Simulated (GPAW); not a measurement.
# NaF (Villiaumite) (Fm-3m) in GPAW: notebook

The runs below take NaF (Villiaumite) through single point, relaxation of cell and atoms, with LDA, PBEsol, PBEsol+D3, PBEsol+D3(BJ), PBEsol+D3(BJ)+ATM.

All numbers are computed with GPAW 26.7.0; they aren't measurements. Logs are shortened: lines on timing, memory, paths and dates and some standing lists are left out, and cuts for length are marked. The log counts tension as positive stress, the text compression.

## Step 1: Starting point

Symmetry: Fm-3m, No. 225, cubic system. Conventional cell: a = 4.640 Å, b = 4.640 Å, c = 4.640 Å, α = 90.00°, β = 90.00°, γ = 90.00°. Na (site symmetry m-3m) has 6 F at 2.32 Å as nearest neighbours. Around F (site symmetry m-3m) lie 6 Na at 2.32 Å.

## Step 2: Single point, LDA

run.py

```python
from ase import Atoms
from ase.dft.bandgap import bandgap
from ase.io import write
from ase.units import GPa
from gpaw import GPAW, PW

atoms = Atoms(['Na', 'F'],
              cell=[[0.0, 2.32, 2.32],
                    [2.32, 0.0, 2.32],
                    [2.32, 2.32, 0.0]],
              scaled_positions=[[0.0, 0.0, 0.0],
                                [0.5, 0.5, 0.5]],
              pbc=True)

calc = GPAW(mode=PW(600),
            xc='LDA',
            kpts={'size': (8, 8, 8), 'gamma': True},
            occupations={'name': 'fermi-dirac', 'width': 0.05},
            nbands=15,
            maxiter=120,
            txt='gpaw.txt')
atoms.calc = calc
energy = atoms.get_potential_energy()
forces = atoms.get_forces()
stress = atoms.get_stress()
calc.write('gs.gpw')
write('result.traj', atoms)
print(f'Energy: {energy:.6f} eV')
print('Forces (eV/A):')
print(forces.round(4))
print('Stress (GPa):', (stress / GPa).round(3))
print('Fermi level:', round(calc.get_fermi_level(), 4), 'eV')
print(f'Gap: {bandgap(calc)[0]:.4f} eV, direct: {bandgap(calc, direct=True)[0]:.4f} eV')
```

Potentials or basis: the program's PAW data sets (release 1.2.1) made for this functional, pw.

On the command line:

```bash
$ OMP_NUM_THREADS=1 python run.py
```

gpaw.txt:

```text
__  _  _
 | _ |_)|_||  |
 |__||  | ||/\| - 26.7.0

Input parameters:
  mode=PW(ecut=600.0),
  kpts=MonkhorstPack(size=(8, 8, 8), gamma=True),
  maxiter=120,
  nbands=15,
  occupations=Occupations(name='fermi-dirac', width=0.05),
  xc=XC(name='LDA')

Diagonalizing LCAO Hamiltonian
Converting LCAO to pw mode

               F

       Na

Atoms  # Å, Bohr magnetons
|   | symbol |        x |        y |        z |    initial magnetic moments |
|---|--------|----------|----------|----------|-----------------------------|
| 0 |     Na | 0.000000 | 0.000000 | 0.000000 | ( 0.0000,  0.0000,  0.0000) |
| 1 |      F | 2.320000 | 2.320000 | 2.320000 | ( 0.0000,  0.0000,  0.0000) |

Unit cell  # Å
| periodic |        x |        y |        z |  lengths |    angles |
|----------|----------|----------|----------|----------|-----------|
|      yes | 0.000000 | 2.320000 | 2.320000 | 3.280975 | 60.000000 |
|      yes | 2.320000 | 0.000000 | 2.320000 | 3.280975 | 60.000000 |
|      yes | 2.320000 | 2.320000 | 0.000000 | 3.280975 | 60.000000 |

Number of symmetries: 48
Symmetry operations  # r_c * U_cc + t_c -> r_c
|    | kind |            matrix            |
|----|------|------------------------------|
|  0 |  σ   |  1, 0, 0,  1, 0,-1,  1,-1, 0 |
|  1 |  C2  |  1, 0, 0,  1,-1, 0,  1, 0,-1 |
|  2 |  E   |  1, 0, 0,  0, 1, 0,  0, 0, 1 |
|  3 |  σ   |  1, 0, 0,  0, 0, 1,  0, 1, 0 |
|  4 |  C4  |  1, 0,-1,  1, 0, 0,  1,-1, 0 |
|  5 |  S6  |  1, 0,-1,  1,-1, 0,  1, 0, 0 |
|  6 |  σ   |  1, 0,-1,  0, 1,-1,  0, 0,-1 |
|  7 |  C3  |  1, 0,-1,  0, 0,-1,  0, 1,-1 |
|  8 |  S6  |  1,-1, 0,  1, 0, 0,  1, 0,-1 |
|  9 |  C4  |  1,-1, 0,  1, 0,-1,  1, 0, 0 |
| 10 |  C3  |  1,-1, 0,  0,-1, 1,  0,-1, 0 |
| 11 |  σ   |  1,-1, 0,  0,-1, 0,  0,-1, 1 |
| 12 |  σ   |  0, 1, 0,  1, 0, 0,  0, 0, 1 |
| 13 |  C4  |  0, 1, 0,  0, 1,-1, -1, 1, 0 |
| 14 |  C3  |  0, 1, 0,  0, 0, 1,  1, 0, 0 |
| 15 |  S6  |  0, 1, 0, -1, 1, 0,  0, 1,-1 |
| 16 |  C2  |  0, 1,-1,  1, 0,-1,  0, 0,-1 |
| 17 |  σ   |  0, 1,-1,  0, 1, 0, -1, 1, 0 |
| 18 |  S4  |  0, 1,-1,  0, 0,-1,  1, 0,-1 |
| 19 |  C4  |  0, 1,-1, -1, 1, 0,  0, 1, 0 |
| 20 |  C3  |  0, 0, 1,  1, 0, 0,  0, 1, 0 |
| 21 |  σ   |  0, 0, 1,  0, 1, 0,  1, 0, 0 |
| 22 |  S6  |  0, 0, 1,  0,-1, 1, -1, 0, 1 |
| 23 |  C4  |  0, 0, 1, -1, 0, 1,  0,-1, 1 |
| 24 |  S4  |  0, 0,-1,  1, 0,-1,  0, 1,-1 |
| 25 |  C3  |  0, 0,-1,  0, 1,-1,  1, 0,-1 |
| 26 |  C2  |  0, 0,-1,  0,-1, 0, -1, 0, 0 |
| 27 |  S6  |  0, 0,-1, -1, 0, 0,  0,-1, 0 |
| 28 |  S4  |  0,-1, 1,  1,-1, 0,  0,-1, 0 |
| 29 |  C4  |  0,-1, 1,  0, 0, 1, -1, 0, 1 |
| 30 |  C2  |  0,-1, 1,  0,-1, 0,  1,-1, 0 |
| 31 |  σ   |  0,-1, 1, -1, 0, 1,  0, 0, 1 |
| 32 |  C3  |  0,-1, 0,  1,-1, 0,  0,-1, 1 |
| 33 |  S6  |  0,-1, 0,  0, 0,-1, -1, 0, 0 |
| 34 |  S4  |  0,-1, 0,  0,-1, 1,  1,-1, 0 |
| 35 |  C2  |  0,-1, 0, -1, 0, 0,  0, 0,-1 |
| 36 |  C2  | -1, 1, 0,  0, 1, 0,  0, 1,-1 |
| 37 |  S6  | -1, 1, 0,  0, 1,-1,  0, 1, 0 |
| 38 |  S4  | -1, 1, 0, -1, 0, 1, -1, 0, 0 |
| 39 |  C3  | -1, 1, 0, -1, 0, 0, -1, 0, 1 |
| 40 |  S6  | -1, 0, 1,  0, 0, 1,  0,-1, 1 |
| 41 |  C2  | -1, 0, 1,  0,-1, 1,  0, 0, 1 |
| 42 |  C3  | -1, 0, 1, -1, 1, 0, -1, 0, 0 |
| 43 |  S4  | -1, 0, 1, -1, 0, 0, -1, 1, 0 |
| 44 |  C2  | -1, 0, 0,  0, 0,-1,  0,-1, 0 |
| 45 |  i   | -1, 0, 0,  0,-1, 0,  0, 0,-1 |
| 46 |  σ   | -1, 0, 0, -1, 1, 0, -1, 0, 1 |
| 47 |  C2  | -1, 0, 0, -1, 0, 1, -1, 1, 0 |

BZ-sampling:
  Number of BZ points: 512
  Number of IBZ points: 29

  Monkhorst-Pack size: [8, 8, 8]
  Monkhorst-Pack shift: [0.0625, 0.0625, 0.0625]

K-points  # in reciprocal-cell coordinates
|     |                                coordinates |     weight |
|-----|--------------------------------------------|------------|
|   0 | (  0.00000000,   0.00000000,   0.00000000) | 0.00195312 |
|   1 | (  0.12500000,   0.12500000,   0.00000000) | 0.01171875 |
|   2 | (  0.12500000,   0.12500000,   0.12500000) | 0.01562500 |
|   3 | (  0.25000000,   0.12500000,   0.12500000) | 0.02343750 |
|   4 | (  0.25000000,   0.25000000,   0.00000000) | 0.01171875 |
|   5 | (  0.25000000,   0.25000000,   0.12500000) | 0.04687500 |
|   6 | (  0.25000000,   0.25000000,   0.25000000) | 0.01562500 |
|   7 | (  0.37500000,   0.25000000,  -0.37500000) | 0.04687500 |
|   8 | (  0.37500000,   0.25000000,   0.12500000) | 0.04687500 |
|   9 | (  0.37500000,   0.25000000,   0.25000000) | 0.04687500 |
| ... |                                            |            |
|  28 | (  0.50000000,   0.50000000,   0.50000000) | 0.00781250 |

Plane wave coefficients: 869
Cutoff: 600.0 eV

Spin-components: 1 (collinear spins)
Bands:           15
Projectors:      10
Spin-degeneracy: 2
Datatype:        complex128

Parallelization:
  kpt:    1
  domain: 1
  band:   1

Density:
  Valence electrons: 14.0
  Components: 1
  Grid points: [20 20 20]
  Charge: 0.0  # |e|

Potential:
  Grid points: [20 20 20]

species:
  Na:
    name:    Sodium
    Z:       11.0
    valence: 7
    core:    4
    charge:  0.0  # [|e|]
    compensation charges:
      type: gauss
      rc: 0.37  # [Å]
      lmax: 2
    cutoffs:
      filter: 2.17  # [Å]
      core: 2.59  # [Å]
    projectors
    | kind |    occ | energy [eV] | rcut [Å] |
    |------|--------|-------------|----------|
    |   3s |  1.000 |      -2.819 |    1.201 |
    |   2p |  6.000 |     -28.826 |    1.217 |
    |   3p |  0.000 |      -0.774 |    1.217 |
    |    s |        |      24.392 |    1.201 |
    |    d |        |       0.000 |    1.238 |

    Using partial waves for Na as LCAO basis

  F:
    name:    Fluorine
    Z:       9.0
    valence: 7
    core:    2
    charge:  0.0  # [|e|]
    compensation charges:
      type: gauss
      rc: 0.20  # [Å]
      lmax: 2
    cutoffs:
      filter: 1.14  # [Å]
      core: 0.74  # [Å]
    projectors
    | kind |    occ | energy [eV] | rcut [Å] |
    |------|--------|-------------|----------|
    |   2s |  2.000 |     -29.647 |    0.635 |
    |   2p |  5.000 |     -11.293 |    0.635 |
    |    s |        |      -2.435 |    0.635 |
    |    p |        |      15.918 |    0.635 |
    |    d |        |       0.000 |    0.635 |

    Using partial waves for F as LCAO basis

Reference energy: -7097.667336  # eV

eigensolver:
  PPCG
  Converge bands: occupied
  niter=2

density mixing:
  MSR1-Mixer
  Pratt-step length: 0.05
  Maximum mixing coefficient: 0.75
  Old densities: 10
  SVD Regularization: 0.005
  Good broyden scale: 1.0
  Trust region scale: 1.0
  Backstep threshold: 4.0
  History deletion threshold: 6.0
  Fourier metric: weight=20.0, sigma=0.015

occupation numbers:
  Fermi-Dirac:
    width: 0.0500  # eV

poisson solver:
  ecut: 4800.0  # eV

xc functional:
  name: None

convergence criteria:
- Maximum [total energy] change in last 3 cyles: 0.0005 eV / valence electron
- Maximum integral of absolute [dens]ity change: 0.0001 electrons / valence electron
- Maximum integral of absolute [eigenst]ate change: 4e-08 eV^2 / valence electron
maximum number of iterations: 120

SCF iterations
|iter     | |      energy | eigst |  dens |
|---------|-|-------------|-------|-------|
|iter:   1| |   -9.687501 | -0.47 |       |
|iter:   2| |   -9.572550 | -2.82 | -1.19 |
|iter:   3| |   -9.241895 | -1.43 | -1.23 |
|iter:   4| |   -9.234411 | -3.66 | -1.63 |
|iter:   5| |   -9.232824 | -4.02 | -1.92 |
|iter:   6| |   -9.232821c| -6.25 | -2.98 |
|iter:   7| |   -9.232825c| -6.64 | -3.35 |
|iter:   8| |   -9.232825c| -8.86c| -4.40c|

Converged in 8 steps
Energy contributions relative to reference atoms: (reference = -7097.667336)

Energy contributions:
  Kinetic:          10.014463
  Coulomb:          -9.809338
  Zero:              0.151697
  External:          0.000000
  Xc:               -9.589647
  Entropy:          -0.000000
  Spinorbit:         0.000000
  ----------------------------
  Free energy:      -9.232825
  Extrapolated:     -9.232825

dipole moment: (-4.363830, -4.363830, -4.363830)  # |e|*Ang

Fermi level: -0.204
Eigenvalues  # (at kpt = [0.000, 0.000, 0.000])
| band index |      eig [eV] | occ [0-2] |
|------------|---------------|-----------|
|          0 |       -20.994 |     2.000 |
|          1 |       -20.957 |     2.000 |
|          2 |       -20.957 |     2.000 |
|          3 |       -20.957 |     2.000 |
|          4 |        -2.194 |     2.000 |
|          5 |        -2.194 |     2.000 |
|          6 |        -2.194 |     2.000 |
|          7 |         3.751 |     0.000 |
|          8 |        16.335 |     0.000 |
|          9 |        16.335 |     0.000 |
|         10 |        16.335 |     0.000 |
|         11 |        19.147 |     0.000 |
|         12 |        21.378 |     0.000 |
|         13 |        21.378 |     0.000 |
|         14 |        24.527 |     0.000 |

Gap: 5.945 eV
Transition (v -> c):
  (s=0, k=0, n=6, [0.00, 0.00, 0.00]) -> (s=0, k=0, n=7, [0.00, 0.00, 0.00])
No difference between direct/indirect transitions

Forces  # eV/Ang
|        x |        y |        z |
|----------|----------|----------|
| -0.00000 | -0.00000 |  0.00000 |  # Na   0
|  0.00000 | -0.00000 | -0.00000 |  # F    1

Stress tensor  # eV/Ang^3
|        x |         y |         z |
|----------|-----------|-----------|
| 0.026277 |  0.000000 |  0.000000 |
| 0.000000 |  0.026277 | -0.000000 |
| 0.000000 | -0.000000 |  0.026277 |

# Writing to gs.gpw (mode='')
```

Run time: 6.4 s. Hardware: 1 thread of Arm Neoverse V2, shared host; peak memory 0.13 GiB.

Results:

| Quantity | Value |
| --- | --- |
| Free energy | -9.2328 eV |
| Pressure | -4.2 GPa |
| Band gap on the k mesh | 5.94 eV, direct |

Caveat: the cutoff is short for stress and forces, so pressures can be off by a GPa or more. LDA gaps usually lie below the measured ones, often by a third to a half.

## Step 3: Relaxation of cell and atoms, PBEsol

run.py

```python
from ase import Atoms
from ase.filters import FrechetCellFilter
from ase.io import write
from ase.optimize import BFGS
from gpaw import GPAW, PW, setup_paths

setup_paths.insert(0, '.')

atoms = Atoms(['Na', 'F'],
              cell=[[0.0, 2.32, 2.32],
                    [2.32, 0.0, 2.32],
                    [2.32, 2.32, 0.0]],
              scaled_positions=[[0.0, 0.0, 0.0],
                                [0.5, 0.5, 0.5]],
              pbc=True)

calc = GPAW(mode=PW(800),
            xc='PBEsol',
            kpts={'size': (10, 10, 10), 'gamma': True},
            occupations={'name': 'fermi-dirac', 'width': 0.05},
            nbands=15,
            convergence={'density': 1e-05, 'forces': 0.0001},
            maxiter=150,
            txt='gpaw.txt')
atoms.calc = calc
opt = BFGS(FrechetCellFilter(atoms), trajectory='relax.traj', logfile='-')
done = opt.run(fmax=0.02, steps=60)
calc.write('gs.gpw')
write('result.traj', atoms)
print('Converged:', done)
print('Cell:', atoms.cell.cellpar().round(4))
print('Volume:', round(atoms.get_volume(), 4))
print(atoms.get_scaled_positions().round(5))
```

Potentials or basis: PAW data sets generated in the run's folder for this functional, pw.

On the command line:

```bash
$ gpaw-setup -f PBEsol F Na
$ OMP_NUM_THREADS=1 python run.py
```

gpaw.txt:

```text
__  _  _
 | _ |_)|_||  |
 |__||  | ||/\| - 26.7.0

Input parameters:
  mode=PW(ecut=800.0),
  convergence={'density': 1e-05, 'forces': 0.0001},
  kpts=MonkhorstPack(size=(10, 10, 10), gamma=True),
  maxiter=150,
  nbands=15,
  occupations=Occupations(name='fermi-dirac', width=0.05),
  xc=XC(name='PBEsol')

Diagonalizing LCAO Hamiltonian
Converting LCAO to pw mode

               F

       Na

Atoms  # Å, Bohr magnetons
|   | symbol |        x |        y |        z |    initial magnetic moments |
|---|--------|----------|----------|----------|-----------------------------|
| 0 |     Na | 0.000000 | 0.000000 | 0.000000 | ( 0.0000,  0.0000,  0.0000) |
| 1 |      F | 2.320000 | 2.320000 | 2.320000 | ( 0.0000,  0.0000,  0.0000) |

Unit cell  # Å
| periodic |        x |        y |        z |  lengths |    angles |
|----------|----------|----------|----------|----------|-----------|
|      yes | 0.000000 | 2.320000 | 2.320000 | 3.280975 | 60.000000 |
|      yes | 2.320000 | 0.000000 | 2.320000 | 3.280975 | 60.000000 |
|      yes | 2.320000 | 2.320000 | 0.000000 | 3.280975 | 60.000000 |

Number of symmetries: 48
Symmetry operations  # r_c * U_cc + t_c -> r_c
|    | kind |            matrix            |
|----|------|------------------------------|
|  0 |  σ   |  1, 0, 0,  1, 0,-1,  1,-1, 0 |
|  1 |  C2  |  1, 0, 0,  1,-1, 0,  1, 0,-1 |
|  2 |  E   |  1, 0, 0,  0, 1, 0,  0, 0, 1 |
|  3 |  σ   |  1, 0, 0,  0, 0, 1,  0, 1, 0 |
|  4 |  C4  |  1, 0,-1,  1, 0, 0,  1,-1, 0 |
|  5 |  S6  |  1, 0,-1,  1,-1, 0,  1, 0, 0 |
|  6 |  σ   |  1, 0,-1,  0, 1,-1,  0, 0,-1 |
|  7 |  C3  |  1, 0,-1,  0, 0,-1,  0, 1,-1 |
|  8 |  S6  |  1,-1, 0,  1, 0, 0,  1, 0,-1 |
[... 172 lines left out ...]
SCF iterations
|iter     | |      energy | eigst |  dens |force |
|---------|-|-------------|-------|-------|------|
|iter:   1| |   -9.137749 | -0.52 |       |      |
|iter:   2| |   -9.029502 | -2.71 | -1.19 |      |
|iter:   3| |   -8.727088 | -1.20 | -1.23 |      |
|iter:   4| |   -8.728481 | -3.64 | -1.63 |      |
|iter:   5| |   -8.732350c| -3.50 | -1.91 |      |
|iter:   6| |   -8.732433c| -5.21 | -2.92 |      |
|iter:   7| |   -8.732462c| -5.82 | -3.29 |      |
|iter:   8| |   -8.732462c| -7.60c| -4.19 |      |
|iter:   9| |   -8.732462c| -8.08c| -4.96 |      |
|iter:  10| |   -8.732462c| -8.46c| -5.42c|      |
[... 312 lines left out ...]
No difference between direct/indirect transitions

Stress tensor  # eV/Ang^3
|        x |         y |         z |
|----------|-----------|-----------|
| 0.006494 |  0.000000 |  0.000000 |
| 0.000000 |  0.006494 | -0.000000 |
| 0.000000 | -0.000000 |  0.006494 |

Forces  # eV/Ang
|       x |       y |        z |
|---------|---------|----------|
| 0.00000 | 0.00000 | -0.00000 |  # Na   0
| 0.00000 | 0.00000 |  0.00000 |  # F    1

Interpolating wave functions to new cell

              F

       Na

Atoms  # Å, Bohr magnetons
|   | symbol |        x |         y |         z |    initial magnetic moments |
|---|--------|----------|-----------|-----------|-----------------------------|
| 0 |     Na | 0.000000 | -0.000000 | -0.000000 | ( 0.0000,  0.0000,  0.0000) |
| 1 |      F | 2.302455 |  2.302455 |  2.302455 | ( 0.0000,  0.0000,  0.0000) |

Unit cell  # Å
| periodic |        x |        y |        z |  lengths |    angles |
|----------|----------|----------|----------|----------|-----------|
|      yes | 0.000000 | 2.302455 | 2.302455 | 3.256163 | 60.000000 |
|      yes | 2.302455 | 0.000000 | 2.302455 | 3.256163 | 60.000000 |
|      yes | 2.302455 | 2.302455 | 0.000000 | 3.256163 | 60.000000 |

Number of symmetries: 48
Symmetry operations  # r_c * U_cc + t_c -> r_c
|    | kind |            matrix            |
|----|------|------------------------------|
|  0 |  σ   |  1, 0, 0,  1, 0,-1,  1,-1, 0 |
|  1 |  C2  |  1, 0, 0,  1,-1, 0,  1, 0,-1 |
|  2 |  E   |  1, 0, 0,  0, 1, 0,  0, 0, 1 |
|  3 |  σ   |  1, 0, 0,  0, 0, 1,  0, 1, 0 |
|  4 |  C4  |  1, 0,-1,  1, 0, 0,  1,-1, 0 |
|  5 |  S6  |  1, 0,-1,  1,-1, 0,  1, 0, 0 |
|  6 |  σ   |  1, 0,-1,  0, 1,-1,  0, 0,-1 |
|  7 |  C3  |  1, 0,-1,  0, 0,-1,  0, 1,-1 |
|  8 |  S6  |  1,-1, 0,  1, 0, 0,  1, 0,-1 |
[... 172 lines left out ...]
SCF iterations
|iter     | |      energy | eigst |  dens |force |
|---------|-|-------------|-------|-------|------|
|iter:   1| |   -8.766818 | -1.27 |       |      |
|iter:   2| |   -8.756027 | -3.54 | -1.80 |      |
|iter:   3| |   -8.729232 | -2.08 | -1.86 |      |
|iter:   4| |   -8.729650 | -4.72 | -2.84 |      |
|iter:   5| |   -8.729889c| -5.48 | -3.11 |      |
|iter:   6| |   -8.729891c| -7.02 | -4.18 |      |
|iter:   7| |   -8.729891c| -8.17c| -4.84 |      |
|iter:   8| |   -8.729891c| -8.30c| -5.43c|      |
|iter:   9| |   -8.729891c|-10.08c| -6.45c|-25.07c|

Converged in 9 steps
Energy contributions relative to reference atoms: (reference = -7113.995666)

Energy contributions:
  Kinetic:          11.377779
  Coulomb:         -10.656973
  Zero:              0.047946
  External:          0.000000
  Xc:               -9.498642
  Entropy:          -0.000000
  Spinorbit:         0.000000
  ----------------------------
  Free energy:      -8.729891
  Extrapolated:     -8.729891
[... 23 lines left out ...]
Gap: 6.280 eV
Transition (v -> c):
  (s=0, k=0, n=6, [0.00, 0.00, 0.00]) -> (s=0, k=0, n=7, [0.00, 0.00, 0.00])
No difference between direct/indirect transitions

Stress tensor  # eV/Ang^3
|         x |         y |         z |
|-----------|-----------|-----------|
| -0.000288 | -0.000000 | -0.000000 |
| -0.000000 | -0.000288 | -0.000000 |
| -0.000000 | -0.000000 | -0.000288 |

Forces  # eV/Ang
|       x |        y |        z |
|---------|----------|----------|
| 0.00000 | -0.00000 | -0.00000 |  # Na   0
| 0.00000 | -0.00000 |  0.00000 |  # F    1

# Writing to gs.gpw (mode='')
```

Run time: 47 s. Hardware: 1 thread of Intel Xeon Platinum 8375C at 2.90GHz (Ice Lake), shared host; peak memory 0.21 GiB.

What came out:

- Free energy: -8.7299 eV
- Relaxed volume: 12.21 Å³/atom
- Relaxed cell: a = 3.256 Å, b = 3.256 Å, c = 3.256 Å, α = 60.00°, β = 60.00°, γ = 60.00°
- Space group after relaxing (to 0.05 Å): Fm-3m (No. 225)
- Energy gained by relaxing: -1.3 meV/atom
- Ionic steps: 3
- Pressure after relaxing: 0.0 GPa
- Band gap on the k mesh: 6.28 eV, direct

The path:
| step | energy change (eV) | largest force (eV/Å) | pressure (GPa) | volume (Å³) |
| --- | --- | --- | --- | --- |
| 1 | 0.0000 | 0.0000 | -1.13 | 24.97 |
| 2 | 0.0000 | 0.0000 | -1.04 | 24.93 |
| 3 | 0.0026 | 0.0000 | 0.05 | 24.41 |

Final structure:
```
Na F
1.0
     0.00000    2.30245    2.30245
     2.30245    0.00000    2.30245
     2.30245    2.30245    0.00000
Na F
1 1
Direct
  0.00000 0.00000 0.00000
  0.50000 0.50000 0.50000
```

Caveat: the real-space grid changes only in steps as the cell moves.

[end of part 1 of 2]
